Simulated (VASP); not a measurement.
## GeSe: single point with PBE+D3(BJ)

Crystal: GeSe.

```
CELL_PARAMETERS angstrom
0.00000 2.80845 2.80845
2.80845 0.00000 2.80845
2.80845 2.80845 0.00000
ATOMIC_POSITIONS crystal
Ge 0.00000 0.00000 0.00000
Se 0.50000 0.50000 0.50000
```

Measurements of this composition are mostly on another form, of space group No. 62.

```
Program             : VASP 6.6.1
Task                : single point
Functional          : PBE
Dispersion          : D3(BJ)
Potentials or basis : VASP PAW PBE potentials, release 64 (Ge_d, Se)
Cutoff              : 520 eV
k mesh              : 6 × 6 × 6
Occupations         : gaussian, width 0.1 eV
Spin                : no spin polarisation
```

```json
{
 "Pressure": "-1.1 GPa",
 "Band gap on the k mesh": "0.14 eV, direct",
 "Dispersion energy per atom": "-0.347 eV"
}
```

Levels at points of the mesh, in eV from the valence-band top:
```
           k point  band 8  band 9  band 10  band 11  band 12  band 13
(0.00, 0.00, 0.00)   -2.35   -2.35    -2.35     4.05     4.05     4.05
(0.50, 0.00, 0.00)   -2.11   -2.11     0.00     0.14     0.60     0.60
(0.50, 0.50, 0.00)   -6.43   -4.21    -4.21     2.79     5.60     5.60
```

Run time: 14 s on 1 thread of AMD EPYC 7R13 Processor (Zen 3) (shared host), peak memory 0.14 GiB.

A k mesh can miss the band edges.
